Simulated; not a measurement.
Here is a calculation.

input.yaml

```yaml
crystal:
  lattice:
    - [0.0, 3.69878, 3.69878]
    - [3.69878, 0.0, 3.69878]
    - [3.69878, 3.69878, 0.0]
  atoms:
    - { symbol: Ba, position: [0.5, 0.5, 0.5] }
    - { symbol: S, position: [0.0, 0.0, 0.0] }
    - { symbol: O, position: [0.883612, 0.883612, 0.883612] }
    - { symbol: O, position: [0.349164, 0.883612, 0.883612] }
    - { symbol: O, position: [0.883612, 0.883612, 0.349164] }
    - { symbol: O, position: [0.883612, 0.349164, 0.883612] }
hamiltonian:
  xc: r2scan
  pseudopotentials: { kind: paw }
kpoints:
  mp_grid: { grid: [6, 6, 6] }
scf:
  occupations: { method: fermi_dirac, width: 0.05 }
output:
  forces: true
  stress: true
  eigenvalues: true
relax:
  f_tol: 0.01
  max_steps: 40
  cell: { stress_tol: 0.05 }
```

Potentials or basis: built-in PAW.

Launch:

```sh
$ dft run input.yaml --threads 2 --pin off --max-ram 5632MiB --backend cpu --events-out ev --progress --plain --runs-dir out
```

**Question.** What does it give for the band gap on the k mesh?

**Answer.** 5.01 eV, indirect (least direct gap 5.02 eV).

**Question.** Predict the relaxed cell.

**Answer.** a = 5.157 Å, b = 5.157 Å, c = 5.157 Å, α = 60.00°, β = 60.00°, γ = 60.00°.

Final structure:
```yaml
crystal:
  lattice:
    - [0.00000, 3.64640, 3.64640]
    - [3.64640, 0.00000, 3.64640]
    - [3.64640, 3.64640, 0.00000]
  atoms:
    - { symbol: Ba, position: [0.50000, 0.50000, 0.50000] }
    - { symbol: S, position: [0.00000, 0.00000, 0.00000] }
    - { symbol: O, position: [0.88290, 0.88290, 0.88290] }
    - { symbol: O, position: [0.35130, 0.88290, 0.88290] }
    - { symbol: O, position: [0.88290, 0.88290, 0.35130] }
    - { symbol: O, position: [0.88290, 0.35130, 0.88290] }
```

Caveat: the plane-wave basis is chosen anew once the cell has moved, so the energies of steps on either side of that aren't comparable; spin-orbit coupling is left out, which moves the levels of the heavy elements; the PAW data sets come from PBE, with cores solved anew for the run's functional, which leaves a small shift of forces and pressure. r2SCAN opens gaps a little over a GGA but as a rule still falls short of measured ones.

Timing: the r2SCAN cell relaxation behind this (6 atoms in its input) needed 60 s of wall time on 2 threads of Arm Neoverse N1, with a peak memory of 0.61 GiB. The host was shared, so the time is rough. The program was a development build.
